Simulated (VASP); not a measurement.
# ZrS (Fm-3m) in VASP: settings compared

The runs below take ZrS through single point, with PBE, HSE(alpha, omega).

Everything below comes from runs of VASP 6.6.1. Logs are shortened: lines on timing, memory, paths and dates and some standing lists are left out, and cuts for length are marked.

### 1 The structure

The structure is cubic, space group Fm-3m (No. 225). The conventional cell has a = 5.250 Å, b = 5.250 Å, c = 5.250 Å, α = 90.00°, β = 90.00°, γ = 90.00°. Around Zr (site symmetry m-3m) lie 6 S at 2.62 Å. Around S (site symmetry m-3m) lie 6 Zr at 2.62 Å.

### 2 Single point, PBE

The input, INCAR:

```
SYSTEM = ZrS
PREC     = Accurate       ! precision mode
ENCUT    = 500            ! plane-wave cutoff, eV
EDIFF    = 1E-6           ! SCF threshold, eV
ISMEAR   = 0              ! smearing method
SIGMA    = 0.02           ! smearing width, eV
LREAL    = .False.        ! projectors in reciprocal space
LASPH    = .True.         ! aspherical terms in the spheres
NELM     = 100            ! most SCF steps
ALGO     = Normal         ! electronic algorithm
ISIF     = 2              ! what is computed and relaxed
LWAVE    = .False.        ! write WAVECAR
LCHARG   = .False.        ! write CHGCAR
GGA      = PE             ! functional
NBANDS   = 16             ! bands
```

The input, KPOINTS:

```
regular mesh
0
Gamma
  9 9 9
  0 0 0
```

The input, POSCAR:

```
ZrS
1.0
    0.0000000000      2.6250000000      2.6250000000
    2.6250000000      0.0000000000      2.6250000000
    2.6250000000      2.6250000000      0.0000000000
Zr S
1 1
Cartesian
    0.0000000000      0.0000000000      0.0000000000
    2.6250000000      2.6250000000      2.6250000000
```

Potentials or basis: VASP PAW PBE potentials, release 64 (Zr_sv, S).

Command:

```bash
cat potpaw_PBE.64/Zr_sv/POTCAR potpaw_PBE.64/S/POTCAR > POTCAR
mpirun -np 1 vasp_std > vasp.out
```

OUTCAR:

```text
SYSTEM = ZrS
   PREC = Accurate
   ENCUT = 500
   EDIFF = 1E-6
   ISMEAR = 0
   LREAL = .False.
   LASPH = .True.
   NELM = 100
   ISIF = 2
   GGA = PE

 ion  position               nearest neighbor table
   1  0.000  0.000  0.000-   2 2.62   2 2.62   2 2.62   2 2.62   2 2.62   2 2.62
   2  0.500  0.500  0.500-   1 2.62   1 2.62   1 2.62   1 2.62   1 2.62   1 2.62

  LATTYP: Found a face centered cubic cell.
 ALAT       =     5.2500000000

  Lattice vectors:

 A1 = (   0.0000000000,   2.6250000000,   2.6250000000)
 A2 = (   2.6250000000,   0.0000000000,   2.6250000000)
 A3 = (   2.6250000000,   2.6250000000,   0.0000000000)

Analysis of symmetry for initial positions (statically):
=====================================================================
 Subroutine PRICEL returns:
 Original cell was already a primitive cell.

 Routine SETGRP: Setting up the symmetry group for a
 face centered cubic supercell.

 Subroutine GETGRP returns: Found 48 space group operations
 (whereof 48 operations were pure point group operations)
 out of a pool of 48 trial point group operations.

The static configuration has the point symmetry O_h .

Analysis of symmetry for dynamics (positions and initial velocities):
=====================================================================
 Subroutine PRICEL returns:
 Original cell was already a primitive cell.

 Routine SETGRP: Setting up the symmetry group for a
 face centered cubic supercell.

 Subroutine GETGRP returns: Found 48 space group operations
 (whereof 48 operations were pure point group operations)
 out of a pool of 48 trial point group operations.

The dynamic configuration has the point symmetry O_h .

 Subroutine INISYM returns: Found 48 space group operations
 (whereof 48 operations are pure point group operations),
 and found     1 'primitive' translations

----------------------------------------------------------------------------------------

                                     Primitive cell

  volume of cell :      36.1758

  direct lattice vectors                    reciprocal lattice vectors
     0.000000000  2.625000000  2.625000000    -0.190476190  0.190476190  0.190476190
     2.625000000  0.000000000  2.625000000     0.190476190 -0.190476190  0.190476190
     2.625000000  2.625000000  0.000000000     0.190476190  0.190476190 -0.190476190

  length of vectors
     3.712310601  3.712310601  3.712310601     0.329914440  0.329914440  0.329914440

  position of ions in fractional coordinates (direct lattice)
     0.000000000  0.000000000  0.000000000
     0.500000000  0.500000000  0.500000000

  ion indices of the primitive-cell ions
   primitive index   ion index
[... 78 lines left out ...]
   IBRION =     -1    ionic relax: 0-MD 1-quasi-New 2-CG
   NFREE  =      0    steps in history (QN), initial steepest desc. (CG)
   ISIF   =      2    stress and relaxation
   ISYM   =      2    0-nonsym 1-usesym 2-fastsym
   POTIM  = 0.5000    time-step for ionic-motion
   TEBEG  =    0.0;   TEEND  =   0.0 temperature during run
   PSTRESS=    0.0 pullay stress
   NELECT =      18.0000    total number of electrons
   NUPDOWN=      -1.0000    fix difference up-down
   EMIN   =  10.00;   EMAX   =-10.00  energy-range for DOS
   EFERMI =   0.00;   METHOD = LEGACY
   ISMEAR =     0;   SIGMA  =   0.02  broadening in eV -4-tet -1-fermi 0-gaus
   EFERMI_NEDOS =   21; number of points for ismear=-14 and -15
   IALGO  =     38    algorithm
   IMIX   =      4    mixing-type and parameters
     AMIX     =   0.40;   BMIX     =  1.00
     AMIX_MAG =   1.60;   BMIX_MAG =  1.00
  volume/ion in A,a.u.               =      18.09       122.06
  Fermi-wavevector in a.u.,A,eV,Ry     =   1.297258  2.451462 22.896950  1.682878
  Thomas-Fermi vector in A             =   2.428662
   LORBIT       =      0    0 simple, 1 ext, 2 COOP (PROOUT), +10 PAW based schemes
   GGA     = PE    functional components
   LHFCALC =     F    Hartree Fock is set to
   AEXX    =    0.0000 exact exchange contribution
   IVDW    =     0    specifies the selected vdW correction
   LEPSILON=     F    determine dielectric tensor
   LRPA    =     F    only Hartree local field effects (RPA)
 non-spin polarized calculation
 Gauss-broadening in eV      SIGMA  =   0.02
  energy-cutoff  :      500.00
  volume of cell :       36.18
 maximum number of plane-waves:       941
   NGX = 13   NGY = 13   NGZ = 13

 number of electron      18.0000000 magnetization

 Free energy of the ion-electron system (eV)
  ---------------------------------------------------
  ext. energy  EPLUGINS =         0.00000000
  ---------------------------------------------------
  free energy    TOTEN  =       -15.40346953 eV

  energy without entropy =      -15.40279234  energy(sigma->0) =      -15.40313093

 E-fermi :  10.7026     XC(G=0): -11.3186

 val. band max:       10.5938535636   @ k =   0.4444   0.1111   0.0000
 cond. band min:      10.7086817639   @ k =  -0.4444   0.2222   0.1111
 fundamental gap:      0.1148282002
 Fermi energy:        10.7025901457

 k-point     1 :       0.0000    0.0000    0.0000
  band No.  band energies     occupation
      1     -39.2854      2.00000
      2     -17.2526      2.00000
      3     -17.2526      2.00000
      4     -17.2526      2.00000
      5      -5.1357      2.00000
      6       7.1681      2.00000
[... 433 lines left out ...]
      3     -17.3559      2.00000
      4     -17.3559      2.00000
      5      -4.2877      2.00000
      6       4.3549      2.00000
[... 8 lines left out ...]
     15      19.1860      0.00000
     16      21.5019      0.00000

 [... further k-points ...]

------------------------ aborting loop because EDIFF is reached ----------------------------------------

  FORCE on cell =-STRESS in cart. coord.  units (eV):
  Direction    XX          YY          ZZ          XY          YZ          ZX
  --------------------------------------------------------------------------------------
  -------------------------------------------------------------------------------------
  Total       -0.3754766     -0.3754766     -0.3754766      0.0000000     -0.0000000      0.0000000
  in kB      -16.6293583    -16.6293583    -16.6293583      0.0000000     -0.0000000      0.0000000
  external PRESSURE =     -16.6293583 kB  Pullay stress =       0.0000000 kB

 VOLUME and BASIS-vectors are now :
 -----------------------------------------------------------------------------
  energy-cutoff  :      500.00
  volume of cell :       36.18
      direct lattice vectors                 reciprocal lattice vectors
     0.000000000  2.625000000  2.625000000    -0.190476190  0.190476190  0.190476190
     2.625000000  0.000000000  2.625000000     0.190476190 -0.190476190  0.190476190
     2.625000000  2.625000000  0.000000000     0.190476190  0.190476190 -0.190476190

 POSITION                                       TOTAL-FORCE (eV/Angst)
 -----------------------------------------------------------------------------------
      0.00000      0.00000      0.00000         0.000000      0.000000      0.000000
      2.62500      2.62500      2.62500        -0.000000     -0.000000     -0.000000
 -----------------------------------------------------------------------------------
    total drift:                                0.000000      0.000000      0.000000

  FREE ENERGIE OF THE ION-ELECTRON SYSTEM (eV)
  ---------------------------------------------------
  free  energy   TOTEN  =       -15.4034695277 eV

  energy  without entropy=      -15.4027923402  energy(sigma->0) =      -15.40313093
```

OSZICAR:

```text
N       E                     dE             d eps       ncg     rms          rms(c)
DAV:   1     0.119858720896E+03    0.11986E+03   -0.94590E+03  1120   0.107E+03
DAV:   2    -0.113977325093E+02   -0.13126E+03   -0.12691E+03  1496   0.278E+02
DAV:   3    -0.162861006851E+02   -0.48884E+01   -0.48604E+01  1704   0.477E+01
DAV:   4    -0.163471558351E+02   -0.61055E-01   -0.61035E-01  1488   0.506E+00
DAV:   5    -0.163489202019E+02   -0.17644E-02   -0.17643E-02  1584   0.577E-01    0.148E+01
DAV:   6    -0.154342897518E+02    0.91463E+00   -0.20112E+00  1368   0.970E+00    0.676E+00
DAV:   7    -0.154078548290E+02    0.26435E-01   -0.19308E-01  1552   0.282E+00    0.301E+00
DAV:   8    -0.154044011344E+02    0.34537E-02   -0.29677E-02  1304   0.113E+00    0.653E-01
DAV:   9    -0.154034206741E+02    0.98046E-03   -0.23863E-03  1312   0.291E-01    0.233E-01
DAV:  10    -0.154034949834E+02   -0.74309E-04   -0.31009E-04  1432   0.168E-01    0.118E-01
DAV:  11    -0.154034694705E+02    0.25513E-04   -0.70974E-05  1400   0.585E-02    0.232E-02
DAV:  12    -0.154034695277E+02   -0.57156E-07   -0.38513E-06  1312   0.139E-02
   1 F= -.15403470E+02 E0= -.15403131E+02  d E =-.677187E-03
```

stdout:

```text
POSCAR found type information on POSCAR ZrS
 POSCAR found :  2 types and       2 ions
 scaLAPACK will be used
 LDA part: xc-table for (Slater+PW92), standard interpolation
 POSCAR, INCAR and KPOINTS ok, starting setup
 FFT: planning ... GRIDC
 FFT: planning ... GRID_SOFT
 FFT: planning ... GRID
 WAVECAR not read
 entering main loop
```

Run time: 9.1 s. Hardware: 1 thread of AMD EPYC 9R45 (Zen 5), shared host; peak memory 0.13 GiB.

What came out:

| Item | Value |
| --- | --- |
| Free energy | -15.4035 eV |
| Pressure | -1.7 GPa |
| Band gap on the k mesh | none (metal or under the smearing width) |

### 3 Single point, PBE

The input, run.py:

```python
from ase.calculators.vasp import Vasp
from ase.dft.bandgap import bandgap
from ase.io import read

atoms = read('POSCAR')
calc = Vasp(
    directory='calc',
    xc='pbe',
    pp='PBE',
    setups='minimal',
    prec='Accurate',
    encut=500,
    ediff=1e-06,
    ismear=0,
    sigma=0.02,
    lreal=False,
    lasph=True,
    nelm=100,
    algo='Fast',
    isif=2,
    lwave=False,
    lcharg=False,
    kpts=[9, 9, 9],
    gamma=True,
    nbands=16,
)
atoms.calc = calc

print('energy (eV):', atoms.get_potential_energy())
print('free energy (eV):', atoms.get_potential_energy(force_consistent=True))
print('forces (eV/A):')
print(atoms.get_forces())
print('stress (eV/A^3, Voigt):', atoms.get_stress())
print('Fermi level (eV):', calc.get_fermi_level())
gap, top, bottom = bandgap(calc)
print('band gap (eV):', gap, 'from (spin, k, band)', top, 'to', bottom)
```

POSCAR, as its differences from that of step 2:

```diff
@@ -7,4 +7,4 @@
 1 1
-Cartesian
+Direct
     0.0000000000      0.0000000000      0.0000000000
-    2.6250000000      2.6250000000      2.6250000000
+    0.5000000000      0.5000000000      0.5000000000
```

Potentials or basis: VASP PAW PBE potentials, release 64 (Zr_sv, S).

Command:

```bash
python run.py
```

It took 27 s on 1 thread of AMD EPYC 9R45 (Zen 5), shared host; peak memory 0.13 GiB.

Results (log left out):

| Quantity | Value |
| --- | --- |
| Free energy | -15.4035 eV |
| Pressure | -1.7 GPa |
| Band gap on the k mesh | none (metal or under the smearing width) |

Levels at points of the mesh, in eV from the Fermi level:
```csv
k point,band 7,band 8,band 9,band 10,band 11,band 12
"(0.00, 0.00, 0.00)",-3.53,-3.53,-1.32,-1.32,-1.32,-0.65
```

### 4 Single point, HSE(alpha, omega)

POSCAR is that of step 3.

The input, INCAR.step1:

```
ALGO = Normal
EDIFF = 1E-5
ENCUT = 520
GGA = PE
ISIF = 2
ISMEAR = -1
LASPH = T
LREAL = F
LWAVE = T
NELM = 60
PREC = Accurate
SIGMA = 0.05
```

The input, INCAR.step2:

```
AEXX = 0.25
ALGO = Normal
EDIFF = 1E-6
ENCUT = 520
GGA = PE
HFSCREEN = 0.1
ISIF = 2
ISMEAR = -1
ISTART = 1
LASPH = T
LCHARG = F
LHFCALC = T
LREAL = F
LWAVE = F
NELM = 60
PREC = Accurate
PRECFOCK = Fast
SIGMA = 0.05
```

The input, KPOINTS:

```
k-points
0
Gamma
  5 5 5
```

Potentials or basis: VASP PAW PBE potentials, release 64 (Zr_sv, S).

Command:

```bash
cat potpaw_PBE.64/Zr_sv/POTCAR potpaw_PBE.64/S/POTCAR > POTCAR
cp INCAR.step1 INCAR
mpirun -np 1 vasp_std > vasp.out
cp INCAR.step2 INCAR
mpirun -np 1 vasp_std > vasp.out
```

OUTCAR:

```text
AEXX = 0.25
   EDIFF = 1E-6
   ENCUT = 520
   GGA = PE
   HFSCREEN = 0.1
   ISIF = 2
   ISMEAR = -1
   ISTART = 1
   LASPH = T
   LHFCALC = T
   LREAL = F
   NELM = 60
   PREC = Accurate
   PRECFOCK = Fast

 ion  position               nearest neighbor table
   1  0.000  0.000  0.000-   2 2.62   2 2.62   2 2.62   2 2.62   2 2.62   2 2.62
   2  0.500  0.500  0.500-   1 2.62   1 2.62   1 2.62   1 2.62   1 2.62   1 2.62

  LATTYP: Found a face centered cubic cell.
 ALAT       =     5.2500000000

  Lattice vectors:

 A1 = (   0.0000000000,   2.6250000000,   2.6250000000)
 A2 = (   2.6250000000,   0.0000000000,   2.6250000000)
 A3 = (   2.6250000000,   2.6250000000,   0.0000000000)

Analysis of symmetry for initial positions (statically):
=====================================================================
 Subroutine PRICEL returns:
 Original cell was already a primitive cell.

 Routine SETGRP: Setting up the symmetry group for a
 face centered cubic supercell.

 Subroutine GETGRP returns: Found 48 space group operations
 (whereof 48 operations were pure point group operations)
[... 167 lines left out ...]
      2     -19.7578      2.00000
      3     -19.7578      2.00000
      4     -19.7578      2.00000
      5      -7.2749      2.00000
      6       6.3931      2.00000
      7       6.3931      2.00000
      8       6.3931      2.00000
      9       9.1052      2.00000
     10       9.1052      2.00000
     11       9.1052      2.00000
     12      10.2664      2.00000
     13      10.2664      2.00000
[... 130 lines left out ...]
  band No.  band energies     occupation
      1     -43.1492      2.00000
      2     -20.0443      2.00000
      3     -19.9467      2.00000
      4     -19.8642      2.00000
      5      -5.9711      2.00000
      6       2.8612      2.00000
      7       3.9577      2.00000
      8       3.9702      2.00000
      9       9.8920      2.00000
     10      12.2114      0.00000
     11      13.1164      0.00000
     12      13.7401      0.00000
     13      14.9450      0.00000

------------------------ aborting loop because EDIFF is reached ----------------------------------------

  FORCE on cell =-STRESS in cart. coord.  units (eV):
  Direction    XX          YY          ZZ          XY          YZ          ZX
  --------------------------------------------------------------------------------------
  -------------------------------------------------------------------------------------
  Total       -1.3507411     -1.3507411     -1.3507411     -0.0000000      0.0000000      0.0000000
  in kB      -59.8225305    -59.8225305    -59.8225305     -0.0000000      0.0000000      0.0000000
  external PRESSURE =     -59.8225305 kB  Pullay stress =       0.0000000 kB

 VOLUME and BASIS-vectors are now :
 -----------------------------------------------------------------------------
  energy-cutoff  :      520.00
  volume of cell :       36.18
      direct lattice vectors                 reciprocal lattice vectors
     0.000000000  2.625000000  2.625000000    -0.190476190  0.190476190  0.190476190
     2.625000000  0.000000000  2.625000000     0.190476190 -0.190476190  0.190476190
     2.625000000  2.625000000  0.000000000     0.190476190  0.190476190 -0.190476190

 POSITION                                       TOTAL-FORCE (eV/Angst)
 -----------------------------------------------------------------------------------
      0.00000      0.00000      0.00000        -0.000000     -0.000000     -0.000000
      2.62500      2.62500      2.62500         0.000000      0.000000      0.000000
 -----------------------------------------------------------------------------------
    total drift:                               -0.000000      0.000000     -0.000000

  FREE ENERGIE OF THE ION-ELECTRON SYSTEM (eV)
  ---------------------------------------------------
  free  energy   TOTEN  =       -18.7927679114 eV

  energy  without entropy=      -18.7859039303  energy(sigma->0) =      -18.78933592
```

OUTCAR.step1:

```text
EDIFF = 1E-5
   ENCUT = 520
   GGA = PE
   ISIF = 2
   ISMEAR = -1
[... 364 lines left out ...]
 -----------------------------------------------------------------------------------
      0.00000      0.00000      0.00000         0.000000     -0.000000      0.000000
      2.62500      2.62500      2.62500        -0.000000      0.000000     -0.000000
 -----------------------------------------------------------------------------------
    total drift:                                0.000000      0.000000      0.000000

  FREE ENERGIE OF THE ION-ELECTRON SYSTEM (eV)
  ---------------------------------------------------
  free  energy   TOTEN  =       -15.4622248690 eV

  energy  without entropy=      -15.4546422835  energy(sigma->0) =      -15.45843358
```

Run time: 3.2 min. Hardware: 1 thread of Intel Xeon 6975P-C (Granite Rapids), shared host; peak memory 0.26 GiB.

Results:

```
Free energy : -18.7928 eV
Pressure    : -6.0 GPa
```

Caveat: the k mesh is coarse (spacing up to 0.41 Å⁻¹), so the values aren't converged, least of all with exact exchange; the bands computed are all filled at some k points, so no gap is given; the PAW data sets were made with another functional, which shifts forces and pressure a little.

### 5 For comparison

An earlier run on the cell as given: functional PBEsol; potentials or basis VASP PAW PBE potentials, release 64 (Zr_sv, S); cutoff 520 eV; k mesh 9 × 9 × 9; occupations fermi-dirac, width 0.05 eV; no spin polarisation.

* Pressure: -6.3 GPa
* Band gap on the k mesh: none (metal or under the smearing width)

### 6 Summary

```csv
level,k mesh,cutoff (eV),smearing,screening parameter,grid for exact exchange (PRECFOCK),ladder,mesh quality,gap on the mesh (eV),pressure (GPa)
PBE,9 × 9 × 9,500,gaussian 0.02 eV,-,-,-,not flagged,none,-1.7
"HSE(alpha, omega)",5 × 5 × 5,520,fermi-dirac 0.05 eV,0.1,Fast,-,coarse,-,-6.0
PBEsol,9 × 9 × 9,520,fermi-dirac 0.05 eV,-,-,free,not flagged,none,-6.3
```

Alike in all rows: task single point; potentials or basis VASP PAW PBE potentials, release 64 (Zr_sv, S); no spin polarisation; cell as given.

Caveats: some runs use coarse meshes; the PAW data sets were made with another functional, which shifts forces and pressure a little (some runs); the bands computed are all filled at some k points, so no gap is given (some runs).

Total energies depend on the potentials used, so only differences within one code and one set of settings carry meaning.
